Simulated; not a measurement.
## Biaxial strain in YN (Fm-3m)

```xyz
2
Lattice="2.4480 2.4480 0.0000 -2.4480 2.4480 0.0000 0.0000 2.4480 2.4480" Properties=species:S:1:pos:R:3 pbc="T T T"
Y     0.0000    0.0000    0.0000
N     0.0000    2.4480    0.0000
```

This cell was relaxed by PAW under r²SCAN. A film on a (001) substrate is mimicked by stretching x and y by ε∥; the length along z and the atoms then relax by PAW (default files of the program, cutoff 500 eV, stress met within about 0.05 GPa). Stress and levels come from r²SCAN, PAW on the program's default frozen-core files (fitted under PBE), scalar-relativistic; k mesh 8×8×8, fixed occupations, cutoff 500 eV. Conduction levels are in eV over the valence top, at fixed fractional wave vectors.

```tsv
ε∥ (%)	ε⊥ (%)	σ∥ (GPa, tension positive)	X ⊥ z	X ∥ z	Γ	L (oblique)	2nd valence level at Γ	3rd
-2.0	1.076	-8.60	0.454	0.541	3.367	6.320	0.000	-0.141
-1.0	?	?	?	?	?	?	?	?
-0.5	0.260	-1.94	0.549	0.571	3.508	6.237	0.000	-0.033
0.0	0.000	0.01	0.579	0.579	3.552	6.208	0.000	0.000
0.5	-0.258	1.83	0.578	0.555	3.497	6.147	-0.032	-0.032
1.0	-0.508	3.54	0.577	0.532	3.444	6.086	-0.063	-0.063
2.0	-0.991	6.63	0.579	0.486	3.343	5.963	-0.122	-0.122
```

The last two columns are counted from the highest valence level at Γ.

Q: How does the film contract along z, and how stiff is it in the plane?

A: Quadratic fits through the 6 rows shown have slopes dε⊥/dε∥ = -0.517 and dσ∥/dε∥ = 380.4 GPa at zero strain. Elasticity asks −2C12/C11 = -0.517 and C11 + C12 − 2C12²/C11 = 377.5 GPa, from PAW constants C11 = 335.6, C12 = 86.8 GPa. At the level of the σ∥ column the films keep up to 0.01 GPa along z against the unstrained cell; this and the cubic term, which a quadratic fit over ±2 % leaves out, limit the agreement.

Q: Which shear deformation potential b does the valence splitting give?

A: Without spin-orbit coupling the single level moves against the pair by 3b(ε⊥ − ε∥): -0.0332 eV at ε⊥ − ε∥ = 0.00760 and 0.0322 eV at -0.00758, so b = -1.44 eV.

Q: And the uniaxial potential of the lowest valleys?

A: The valley along z moves against those in the plane by Ξu(ε⊥ − ε∥): from 0.0224 to -0.0228 eV between the two smallest strains, so Ξu = 2.98 eV.

Q: Fill the row at ε∥ = -1.0 %.

A: The fits give ε⊥ = 0.527 % and σ∥ = -4.05 GPa. Computed: ε⊥ (%) = 0.527, σ∥ (GPa, tension positive) = -4.02, X ⊥ z = 0.517, X ∥ z = 0.562, Γ = 3.463, L (oblique) = 6.265, 2nd valence level at Γ = 0.000, 3rd = -0.068. The levels have a kink at zero strain, where another valence state takes the top, so one parabola doesn't fit them.

Q: What is the slope of the gap under small compression and under small tension?

A: dE_g/dε∥ is 62 meV per % on the compressed side and -49 on the stretched side, so the gap falls either way. The lowest conduction level lies at X ⊥ z under the strongest compression and at X ∥ z under the strongest tension.

Limits of these numbers: frozen-core PAW files fitted under PBE, their cores solved anew for the functional of the run; no spin-orbit coupling on heavy atoms; semilocal gaps are low, and the spacing of valleys can be off by tenths of an eV; levels are read at fixed fractional k, so an edge that moves off these points is missed.

Run times: 15 timed runs behind this (inputs of 2 atoms) took 1.4 to 9.7 s of wall time each (median 4.9 s), on one thread of Intel Xeon 6975P-C (Granite Rapids). Among them: r2SCAN relaxation (7 runs), 4.9 to 6.4 s each; r2SCAN elastic-constant run, 9.7 s. Launch command: `dft run input.yaml --threads 1 --pin off --max-ram 3072MiB --backend cpu --events-out ev --progress --plain --runs-dir out`. Each time covers all that its run computed. The hosts were shared, so the times are rough. The program was a development build.
